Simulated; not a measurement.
CrB:

```xyz
4
Lattice="1.4845 -3.9290 0.0000 1.4845 3.9290 0.0000 0.0000 0.0000 2.9320" Properties=species:S:1:pos:R:3 pbc="T T T"
Cr    1.4845    2.7935    0.7330
Cr    1.4845   -2.7935    2.1990
B     1.4845    0.5108    0.7330
B     1.4845   -0.5108    2.1990
```

Alike in all runs: program unnamed; functional PBEsol; potentials or basis built-in PAW; cutoff 420 eV (not typed: the program's choice for these potentials); k mesh 8 × 8 × 8; occupations fermi-dirac, width 0.05 eV.

The same cell was started in several ways:

| start | free energy over the lowest (meV/atom) | net moment (μB) | site or absolute moments (μB) | gap |
| --- | --- | --- | --- | --- |
| collinear spin, ferromagnetic start of up to 6 μB; fixed moment 12 | 4778.4 | 12.00 | Cr +3.68; B +0.59 | - |
| collinear spin, ferromagnetic start of up to 4.5 μB; fixed moment 9 | 2230.7 | 9.00 | Cr +3.20; B +0.20 | - |
| collinear spin, ferromagnetic start of up to 0.75 μB; fixed moment 1.5 | 35.2 | 1.50 | Cr +0.68; B -0.02 | - |
| collinear spin, ferromagnetic start of up to 3 μB; fixed moment 6 | 808.9 | 6.00 | Cr +2.48; B -0.04 | - |
| collinear spin, program default start; fixed moment 0 | 0.0 | 0.00 | - | - |
| collinear spin, ferromagnetic start of up to 2.25 μB; fixed moment 4.5 | 450.7 | 4.50 | Cr +1.95; B -0.04 | - |
| collinear spin, ferromagnetic start of up to 3.75 μB; fixed moment 7.5 | 1365.7 | 7.50 | Cr +2.89; B +0.05 | - |
| collinear spin, ferromagnetic start of up to 1.5 μB; fixed moment 3 | 185.7 | 3.00 | Cr +1.34; B -0.03 | - |

All polarised runs hold their moment fixed, so the table maps the energy against it. A still lower state may exist.

Caveats: the cell is far from rest, so the order of the states can change on relaxing; the total moment is fixed, so each spin has its own Fermi level; forces of over 1 eV/Å show positions far from the minimum, so gaps and moduli don't describe the material at rest (some runs).

Time and hardware: 8 timed runs behind this (PBEsol single point; inputs of 4 atoms) needed 5.8 to 19 s of wall time each (median 13 s), on 2 threads of Intel Xeon at 2.5 GHz (Skylake/Cascade Lake). Launch command: `dft run input.yaml --threads 2 --pin off --max-ram 5632MiB --backend cpu --events-out ev --progress --plain --runs-dir out`. The hosts were shared with other jobs. The program was a development build.
